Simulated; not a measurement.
**InRh (Pm-3m), a vibration from a frozen displacement**

Computed with DFT PBEsol, scalar-relativistic, plane waves, PAW. The runs took a 420 eV cutoff, a Γ-centred 16×16×16 mesh and Gaussian smearing (0.15 eV). No spin polarisation. Energies are free energies at this smearing, counted from the undisturbed cell; pressure is positive in compression.

The starting cell (as given, not relaxed at this level; it stands at -1.1 GPa, and it needn't be the usual structure):

```
In Rh
1.0
     3.19600    0.00000    0.00000
     0.00000    3.19600    0.00000
     0.00000    0.00000    3.19600
In Rh
1 1
Direct
  0.50000 0.50000 0.50000
  0.00000 0.00000 0.00000
```

Every In atom is moved by x along the Cartesian unit vector (-0.577, -0.577, -0.577); the cell and all other atoms stay fixed. The cell's volume is 32.65 Å³; the moved atoms weigh 114.818 u together and the others 102.906 u. Some rows repeat others by symmetry and weren't run.

```
  x (Å)  ΔE (meV/cell) total force on the moved atoms along the move (eV/Å) pressure (GPa)
-0.5000        1094.64                                                5.8587         19.2428
-0.4375         773.52                                                4.4732         13.8729
-0.3750         529.32                                                3.3843          9.5327
-0.3125         345.72                                                2.5238          6.0765
-0.2500         210.25                                                1.8356          3.3892
-0.1875         113.60                                                1.2746          1.3827
-0.1250          49.04                                                0.8028         -0.0074
-0.0625          12.05                                                0.3876         -0.8249
 0.0000           0.00                                                0.0000         -1.0946
 0.0625          12.05                                               -0.3876         -0.8249
 0.1250          49.04                                               -0.8028         -0.0074
 0.1875         113.60                                               -1.2746          1.3827
 0.2500         210.25                                               -1.8356          3.3892
 0.3125         345.72                                               -2.5238          6.0765
 0.3750         529.32                                               -3.3843          9.5327
 0.4375         773.52                                               -4.4732         13.8729
 0.5000        1094.64                                               -5.8587         19.2428
```

Problem. What frequency belongs to this motion?

Solution. The force constant is k = −dF/dx = 6.202 eV/Å², from the parabola through x = -0.0625, 0 and 0.0625. In every cell the moved atoms swing against the rest, so the mass is μ = m₁m₂/(m₁ + m₂) = 54.268 u, and ν̃ = 521.5 cm⁻¹ × √(|k|/μ) = 176 cm⁻¹, at this cell's pressure of -1.1 GPa. To first order in x, and within 1 %, the force on every atom lies along the move and, within each of the two groups, in proportion to the atom's mass, so this is itself a mode at the zone centre of this cell.

Problem. How far does the harmonic law reach?

Solution. At x = -0.500 Å, kx²/2 = 775.27 meV against the computed 1094.64 meV (+41.2 %): the well stiffens in this direction at large amplitude.

Problem. The pressure changes with x². What does that say about the frequency under compression?

Solution. With E = k(V)x²/2, k ∝ V^(−2γ) and x scaling with the cell as V^(1/3), P − P0 = −∂E/∂V = (2γ − 2/3) ΔE/V. At x = 0.1250 Å, V(P − P0) = 32.65 × 1.08718 / 160.2 eV = 221.52 meV and ΔE = 49.04 meV, so γ = 1/3 + V(P − P0)/(2ΔE) = 2.59. This is the Grüneisen parameter of the motion under uniform scaling of the cell: shrinking the cell evenly by 1 % in volume raises the frequency by about 2.59 %.

In a metal these slopes depend on the k mesh and the smearing.

Cost: 9 of the runs behind this (PBEsol single point; inputs of 2 atoms) took 5.3 to 33 s of wall time each (median 22 s), on one thread of Arm Neoverse V1. Launch command: `dft run input.yaml --threads 1 --pin off --max-ram 2560MiB --backend cpu --events-out ev --progress --plain --runs-dir out`. The hosts were shared with other jobs. The program was a development build.
